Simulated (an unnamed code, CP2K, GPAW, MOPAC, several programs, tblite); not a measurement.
## What each method gives for Ca2AsI (R-3m)

Ca2AsI (started from an entry of an open crystallographic database), relaxed with r2SCAN in the unnamed code, was computed with several methods. Space group R-3m (No. 166), trigonal; conventional cell a = 4.383 Å, c = 22.372 Å, 31.02 Å³ an atom. Ca has 3 As at 2.91 Å and 3 I at 3.41 Å; As has 6 Ca at 2.91 Å; I has 6 Ca at 3.41 Å. (Simulation; spin polarisation is off.)

```
Ca As I
1.0
     2.19170    1.26538    7.45736
    -2.19170    1.26538    7.45736
     0.00000   -2.53075    7.45736
Ca As I
2 1 1
Direct
  0.23114 0.23114 0.23114
  0.76886 0.76886 0.76886
  0.50000 0.50000 0.50000
  0.00000 0.00000 0.00000
```

Gaps and times are for a single point on this cell; volume and bulk modulus come from each method's own relaxation or energy curve at fixed shape, which is too stiff where a cell has free coordinates or axes. Times are rough, from shared hosts (Arm Neoverse V2), and each method has its own mesh and cell size. A dagger marks a closed or tiny gap in a crystal that DFT finds insulating: a failure of the method or a wrong SCF state. A double dagger marks a value from a curve with shape and coordinates held. PM6 (MOPAC), PM7 (MOPAC), GFN1-xTB (tblite), GFN2-xTB (tblite) treat a cluster of cells at its zone centre, which samples few k points: where these miss a band edge, the gap comes out too large for that reason alone. Gaps from k meshes are read at a limited set of points (mesh, symmetry points, PBE's band edges), so each method's own least gap may be somewhat smaller. xTB and the PM methods were fitted mostly to molecules, and can miss a solid's gap by electronvolts. Minimal bases can be far off for gaps. GLLB-SC's gap includes the derivative discontinuity. d marks a direct gap, i an indirect one (no mark: not told apart), a dash a value that wasn't computed or didn't pass its checks.

```
                              method              kind  gap (eV)  own volume (Å³/atom)  bulk modulus (GPa)  atoms computed  processor time
light PBE (260 eV and a coarse mesh)  light plane-wave    1.56 i                     –                   –               4             2 s
                   GFN1-xTB (tblite)     tight binding     0.00†                     –                   –             108               –
                                 PBE         semilocal    1.54 i                 31.45                 35‡               4            15 s
                   GFN2-xTB (tblite)     tight binding      1.61                     –                   –             108               –
                         PM7 (MOPAC)    semi-empirical      3.23                     –                   –             108               –
                         PM6 (MOPAC)    semi-empirical      2.31                     –                   –             108               –
                      PBE/SZV (CP2K)       small basis    0.98 d                     –                   –               4               –
              PBE/single zeta (GPAW)       small basis    2.12 i                     –                   –               4               –
                              r2SCAN         semilocal    1.88 i                 31.02                 39‡               4            36 s
                     PBE/DZVP (CP2K)       small basis    1.62 i                31.84‡                 35‡               4               –
                      GLLB-SC (GPAW)   model potential      3.11                     –                   –               4               –
```

Against r2SCAN (1.88 eV) and with closed or daggered gaps left aside, the nearest gap at the points sampled is that of PBE/single zeta (GPAW) (+0.24 eV) and the farthest that of PM7 (MOPAC) (+1.35 eV). r2SCAN is only a yardstick of convenience: semilocal gaps usually lie below measured ones, which GLLB-SC and hybrids aim to mend.

Volumes against r2SCAN's: PBE +1.4 %.

Spin-orbit coupling is left out, which matters wherever the heavy atoms make up the band edges.
